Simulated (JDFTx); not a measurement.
**DyN: single point with PBE**

DyN:

```
Dy N
1.0
     0.00000    2.45250    2.45250
     2.45250    0.00000    2.45250
     2.45250    2.45250    0.00000
Dy N
1 1
Direct
  0.00000 0.00000 0.00000
  0.50000 0.50000 0.50000
```

```json
{
 "Program": "JDFTx 1.7.0 (patched build)",
 "Task": "single point",
 "Functional": "PBE",
 "Potentials or basis": "PseudoDojo-SR-PBE-0.4 3+ lanthanide files (Dy) + PseudoDojo-SR-PBE-0.5-standard (N)",
 "Cutoff": "1143 eV",
 "Density cutoff": "9143 eV",
 "k mesh": "9 × 9 × 9",
 "Occupations": "fermi-dirac, width 0.05 eV",
 "Spin": "no spin polarisation",
 "Density cutoff over wavefunction cutoff": "8",
 "Max SCF steps": "100",
 "SCF threshold on the energy": "1e-09 Ha",
 "Solver of the electrons": "scf",
 "Further solve for the empty bands": "yes"
}
```

The band gap on the k mesh is 0.09 eV, indirect (least direct gap 0.48 eV) and the loewdin charges are Dy +0.73; N -0.69 e.

Levels at points of the mesh, in eV from the valence-band top:
| k point | band 6 | band 7 | band 8 | band 9 | band 10 | band 11 |
| --- | --- | --- | --- | --- | --- | --- |
| (0.00, 0.00, 0.00) | 0.00 | 0.00 | 0.00 | 3.13 | 3.13 | 3.13 |

Run time: 63 s on 1 thread of Arm Neoverse V1 (shared host), peak memory 0.12 GiB.

Caveat: spin-orbit coupling is left out, which moves the levels of the heavy elements; an odd mesh through Γ misses points on the zone boundary, where band edges often lie; the 4f electrons are frozen in the core as for a trivalent ion, so they carry no moment and show no levels. As with any semilocal functional, this PBE gap is likely too small.
